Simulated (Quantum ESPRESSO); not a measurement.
**TaIn2Se2 in Quantum ESPRESSO: the effect of functional**

TaIn2Se2, a slab with vacuum:

```
In Se Ta
1.0
     3.44098    0.00000    0.00000
    -1.72049    2.97998    0.00000
     0.00000    0.00000   24.34790
In Se Ta
2 2 1
Direct
  0.33333 0.66667 0.30803
  0.33333 0.66667 0.69197
  0.33333 0.66667 0.43201
  0.33333 0.66667 0.56799
  0.66667 0.33333 0.50000
```

Alike in all runs:

```yaml
Program: Quantum ESPRESSO 7.5
Task: work function
Potentials_or_basis: SG15 PBE 1.2
Cutoff: 1020 eV
Density_cutoff: 4082 eV
k_mesh: 7 × 7 × 1
Occupations: fermi-dirac, width 0.05 eV
Spin: no spin polarisation
```

| functional | largest force (eV/Å) | work function (eV) |
| --- | --- | --- |
| LDA | ? | ? |
| PBEsol | 0.34 | 3.63 |
| PBE | 0.47 | 3.52 |
| RPBE | 0.66 | 3.36 |
| revPBE | 0.62 | 3.38 |
| AM05 | 0.30 | 3.51 |
| rev-vdW-DF2 | 0.34 | 3.72 |
| PW91 | 0.45 | 3.57 |

Q: What does the run with functional LDA give?

A: Largest force 0.41 eV/Å; work function 3.87 eV.

Caveats: the potentials were made for another functional, which shifts forces and pressure (some runs).

Run times: 8 timed runs behind this took 92 s to 4.9 min of wall time each (median 1.7 min), on 2 MPI ranks of Arm Neoverse V2. The hosts were shared with other jobs.
